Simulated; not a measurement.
The system is ScF3.

```
Sc F
1.0
     4.01245    0.00000    0.00000
     0.00000    4.01245    0.00000
     0.00000    0.00000    4.01245
Sc F
1 3
Direct
  0.00000 0.00000 0.00000
  0.00000 0.00000 0.50000
  0.00000 0.50000 0.00000
  0.50000 0.00000 0.00000
```

Program: an electronic-structure code. Alike in all runs: task band structure; potentials or basis built-in PAW; no spin polarisation; cell as given; k mesh 4 × 4 × 4; cutoff (eV) 420; smearing fermi-dirac 0.05 eV.

**Question.** Order these runs on this cell by their band gap on the k mesh, lowest first.
A. level B3LYP
B. level PBE0
C. level HSE03

**Answer.** C (8.56 eV), A (8.98 eV), B (9.67 eV).

Runs at the PBE level aren't shown here.

Cost: 3 timed runs behind this (inputs of 4 atoms) took 4.7 to 7.5 min of wall time each, on 2 threads of Intel Xeon at 2.5 GHz (Skylake/Cascade Lake). The hosts were shared, and the program was a development build.
